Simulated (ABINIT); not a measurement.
**MgS (Niningerite): relaxation of cell and atoms with PBEsol**

MgS (Niningerite):

```xyz
2
Lattice="0.0000 2.6016 2.6016 2.6016 0.0000 2.6016 2.6016 2.6016 0.0000" Properties=species:S:1:pos:R:3 pbc="T T T"
S     2.6016    2.6016    2.6016
Mg    0.0000    0.0000    0.0000
```

```json
{
  "Program": "ABINIT 10.8.3 (patched build)",
  "Task": "relaxation of cell and atoms",
  "Functional": "PBEsol",
  "Potentials or basis": "JTH PAW PBE v2.0",
  "Cutoff": "544 eV",
  "k mesh": "9 × 9 × 9",
  "Occupations": "fermi-dirac, width 0.05 eV",
  "Spin": "no spin polarisation",
  "Target pressure": "20 GPa",
  "Cell freedom (optcell)": "2",
  "Cutoff smearing ecutsm (Ha)": "0.5",
  "Optimiser (ionmov)": "2",
  "Force stop (Ha/bohr)": "0.0001",
  "Fine-grid cutoff": "1088.46 eV"
}
```

The relaxed volume is 14.57 Å³/atom and the relaxed cell is a = 3.454 Å, b = 3.454 Å, c = 3.454 Å, α = 60.00°, β = 60.00°, γ = 60.00°. The space group after relaxing (to 0.05 Å) is Fm-3m (No. 225), the energy change on relaxing (the enthalpy is what falls) is +152.2 meV/atom and the ionic steps are 5. The pressure after relaxing is 20.0 GPa and the band gap on the k mesh is 3.19 eV, indirect (least direct gap 5.25 eV). The valence electrons inside the program's atomic spheres are S 3.73; Mg 8.27.

The path:
```
step  energy change (eV)  largest force (eV/Å)  pressure (GPa)  volume (Å³)
   1              0.0000                0.0000           -0.85        35.22
   2              0.0240                0.0000            4.63        33.02
   3              0.4011                0.0000           23.93        28.43
   4              0.2937                0.0000           19.53        29.22
   5              0.3045                0.0000           19.99        29.14
```

Final structure:
```xyz
2
Lattice="0.0000 2.4423 2.4423 2.4423 0.0000 2.4423 2.4423 2.4423 0.0000" Properties=species:S:1:pos:R:3 pbc="T T T"
S     2.4423    2.4423    2.4423
Mg    0.0000    0.0000    0.0000
```

Levels at points of the mesh, in eV from the valence-band top:
```
           k point  band 4  band 5  band 6  band 7  band 8  band 9  band 10  band 11  band 12
(0.00, 0.00, 0.00)  -40.90  -13.92    0.00    0.00    0.00    5.25     7.59     7.59     7.59
```

It took 94 s on 1 thread of Intel(R) Xeon(R) Platinum 8375C CPU @ 2.90GHz (Ice Lake) (shared host), peak memory 0.11 GiB.

Caveat: the volume moved by over 15 %; the PAW data sets were made with another functional, which shifts forces and pressure a little; an odd mesh through Γ misses points on the zone boundary, where band edges often lie. Expect the measured gap to be larger: semilocal functionals such as PBEsol lack the derivative discontinuity.
